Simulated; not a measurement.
# ZnGa2Te4: short molecular dynamics of a 7-atom cell, part 2 of 2

Aim: follow the atoms of ZnGa2Te4 (database structure) in time, from their lattice sites. Runs: PBE, 20 steps of 2 fs under a Nosé-Hoover thermostat at 450 K; r2SCAN, 20 steps of 2 fs under a Langevin thermostat at 800 K. The cell is a 1×1×1 supercell of the structure relaxed with r2SCAN.

Plane waves.

### 7 The trajectory

The run was stopped at its time limit after 11 steps, short of the number asked for. What follows covers the steps that were done.

Every step; energies are changes from step 0; msd is the mean square displacement from the start, the centre of mass held:

```
time (fs)  T (K)  potential energy change (meV/atom)  msd Ga (Å²)  msd Zn (Å²)  msd Te (Å²)
      0.0    686                                 0.0        0.000        0.000        0.000
      2.0    651                                 0.2        0.000        0.000        0.000
      4.0    610                                 0.9        0.001        0.000        0.000
      6.0    679                                 2.2        0.001        0.000        0.000
      8.0    650                                 4.0        0.002        0.001        0.001
     10.0    752                                 6.4        0.004        0.001        0.001
     12.0    857                                 9.4        0.005        0.002        0.001
     14.0    826                                13.0        0.007        0.002        0.002
     16.0    701                                16.8        0.009        0.004        0.003
     18.0    800                                21.0        0.012        0.005        0.003
     20.0    763                                25.6        0.014        0.006        0.004
     22.0    798                                30.4        0.017        0.008        0.005
```

time (fs), T (K) and a bar:
```
      0.0        686 #########
      2.0        651 #####
      4.0        610 
      6.0        679 ########
      8.0        650 #####
     10.0        752 #################
     12.0        857 ##############################
     14.0        826 ##########################
     16.0        701 ###########
     18.0        800 #######################
     20.0        763 ###################
     22.0        798 #######################
```

### 8 Positions and forces

Extended XYZ, with forces in eV/Å:

```xyz
7
Lattice="-3.009 3.009 5.951 3.009 -3.009 5.951 3.009 3.009 -5.951" Properties=species:S:1:pos:R:3:forces:R:3 pbc="T T T" time_fs=2.0 T=651 dE=0.0016
Zn   -0.003    0.003    0.001    0.002   -0.005    0.004
Ga   -0.007    0.012    5.949    0.058   -0.093    0.007
Ga    3.009   -0.003    2.985    0.031   -0.005   -0.048
Te    1.575   -1.418    7.524   -0.061    0.033    0.017
Te    1.596    1.425   -1.572    0.009    0.054   -0.026
Te    1.417    1.577    4.375   -0.012   -0.002   -0.023
Te    1.434    4.426    1.571   -0.026    0.017    0.068
7
Lattice="-3.009 3.009 5.951 3.009 -3.009 5.951 3.009 3.009 -5.951" Properties=species:S:1:pos:R:3:forces:R:3 pbc="T T T" time_fs=6.0 T=679 dE=0.0153
Zn   -0.012    0.011    0.005    0.029   -0.026    0.004
Ga   -0.022    0.037    5.948    0.172   -0.304    0.003
Ga    3.005   -0.008    3.004    0.128   -0.026   -0.137
Te    1.577   -1.424    7.520   -0.198    0.097    0.064
Te    1.600    1.410   -1.564    0.014    0.165   -0.060
Te    1.422    1.577    4.382   -0.036    0.026   -0.081
Te    1.436    4.430    1.559   -0.110    0.069    0.207
7
Lattice="-3.009 3.009 5.951 3.009 -3.009 5.951 3.009 3.009 -5.951" Properties=species:S:1:pos:R:3:forces:R:3 pbc="T T T" time_fs=8.0 T=650 dE=0.0280
Zn   -0.017    0.016    0.006    0.042   -0.041    0.008
Ga   -0.030    0.048    5.948    0.243   -0.414   -0.014
Ga    3.001   -0.011    3.014    0.188   -0.035   -0.182
Te    1.579   -1.426    7.519   -0.268    0.124    0.086
Te    1.602    1.401   -1.561    0.018    0.225   -0.075
Te    1.425    1.576    4.385   -0.052    0.039   -0.102
Te    1.439    4.433    1.553   -0.170    0.102    0.278
7
Lattice="-3.009 3.009 5.951 3.009 -3.009 5.951 3.009 3.009 -5.951" Properties=species:S:1:pos:R:3:forces:R:3 pbc="T T T" time_fs=12.0 T=857 dE=0.0659
Zn   -0.029    0.025    0.006    0.083   -0.074    0.031
Ga   -0.049    0.067    5.950    0.401   -0.619   -0.047
Ga    2.996   -0.017    3.039    0.292   -0.048   -0.301
Te    1.582   -1.433    7.518   -0.408    0.187    0.137
Te    1.606    1.384   -1.553    0.029    0.318   -0.100
Te    1.429    1.574    4.395   -0.095    0.054   -0.153
Te    1.445    4.439    1.541   -0.301    0.182    0.433
7
Lattice="-3.009 3.009 5.951 3.009 -3.009 5.951 3.009 3.009 -5.951" Properties=species:S:1:pos:R:3:forces:R:3 pbc="T T T" time_fs=14.0 T=826 dE=0.0911
Zn   -0.037    0.031    0.006    0.113   -0.091    0.044
Ga   -0.058    0.074    5.951    0.486   -0.716   -0.073
Ga    2.994   -0.021    3.053    0.338   -0.054   -0.362
Te    1.584   -1.437    7.520   -0.474    0.220    0.164
Te    1.608    1.376   -1.550    0.030    0.358   -0.111
Te    1.431    1.573    4.402   -0.120    0.051   -0.184
Te    1.448    4.442    1.534   -0.373    0.232    0.523
7
Lattice="-3.009 3.009 5.951 3.009 -3.009 5.951 3.009 3.009 -5.951" Properties=species:S:1:pos:R:3:forces:R:3 pbc="T T T" time_fs=16.0 T=701 dE=0.1175
Zn   -0.045    0.037    0.004    0.144   -0.103    0.064
Ga   -0.067    0.081    5.952    0.565   -0.802   -0.102
Ga    2.991   -0.026    3.066    0.364   -0.043   -0.421
Te    1.585   -1.439    7.522   -0.530    0.244    0.187
Te    1.609    1.369   -1.547    0.039    0.391   -0.113
Te    1.433    1.574    4.408   -0.142    0.028   -0.225
Te    1.451    4.445    1.527   -0.440    0.284    0.610
7
Lattice="-3.009 3.009 5.951 3.009 -3.009 5.951 3.009 3.009 -5.951" Properties=species:S:1:pos:R:3:forces:R:3 pbc="T T T" time_fs=20.0 T=763 dE=0.1793
Zn   -0.062    0.046   -0.001    0.190   -0.111    0.121
Ga   -0.084    0.094    5.954    0.707   -0.982   -0.164
Ga    2.987   -0.036    3.092    0.414   -0.020   -0.539
Te    1.585   -1.443    7.525   -0.621    0.278    0.222
Te    1.609    1.353   -1.544    0.072    0.469   -0.117
Te    1.434    1.575    4.420   -0.185   -0.013   -0.307
Te    1.456    4.453    1.511   -0.578    0.380    0.784
7
Lattice="-3.009 3.009 5.951 3.009 -3.009 5.951 3.009 3.009 -5.951" Properties=species:S:1:pos:R:3:forces:R:3 pbc="T T T" time_fs=22.0 T=798 dE=0.2131
Zn   -0.069    0.052   -0.005    0.198   -0.117    0.158
Ga   -0.091    0.099    5.956    0.776   -1.069   -0.211
Ga    2.984   -0.041    3.105    0.448   -0.017   -0.597
Te    1.582   -1.444    7.526   -0.644    0.281    0.239
Te    1.608    1.344   -1.541    0.095    0.520   -0.128
Te    1.435    1.574    4.424   -0.218   -0.028   -0.330
Te    1.458    4.458    1.503   -0.656    0.430    0.869
```

### 9 Summary of results

The summary covers parts 1 to 2.

| quantity | value |
| --- | --- |
| run 1: length | 20 steps of 2 fs |
| run 1: temperature, first and last step | 450 and 105 K |
| run 1: temperature, second half | mean 178 K, from 105 to 293 K |
| run 1: potential energy, second half | +31 meV/atom from this run's first step |
| run 1: largest change of the conserved energy | 0.06 meV/atom |
| run 1: mean square displacement, second half | Zn 0.012, Ga 0.010, Te 0.004 Å² |
| run 2: length | 11 steps of 2 fs, cut short |
| run 2: temperature, first and last step | 686 and 798 K |
| run 2: temperature, second half | mean 791 K, from 701 to 857 K |
| run 2: potential energy, second half | +19 meV/atom from this run's first step |
| run 2: mean square displacement, second half | Ga 0.011, Zn 0.004, Te 0.003 Å² |

In words: Run 1: Against a set 450 K the second half averages 178 K, going from 293 to 105 K over that half; 31 meV/atom has gone into potential energy, and a thermostat that acts over some 100 fs has not made it up in 40 fs. The conserved energy strays from its start by at most 0.06 meV/atom, 0.2 % of the mean kinetic energy, which is good for a step of 2 fs. The farthest move is 0.14 Å, against a mean nearest distance of 2.6 Å at the start: no atom has changed site so far. Run 2: Against a set 800 K the second half averages 791 K with a spread of 50 K (in equilibrium 7 atoms would scatter by about 247 K, over a far longer run). The farthest move is 0.13 Å, against a mean nearest distance of 2.6 Å at the start: no atom has changed site so far. A run of 40 fs with 7 atoms shows the motion but fixes no equilibrium value.

Cost: of two timed runs behind this (inputs of 7 atoms; 1 unconverged or failed), the shorter lasted 4.1 min of wall time and the longer 7.6 min, on 4 threads of Arm Neoverse N1. Launch command: `dft run input.yaml --threads 4 --pin off --max-ram 4608MiB --backend cpu --events-out ev --progress --plain --runs-dir out`. The hosts were shared, and the program was a development build.
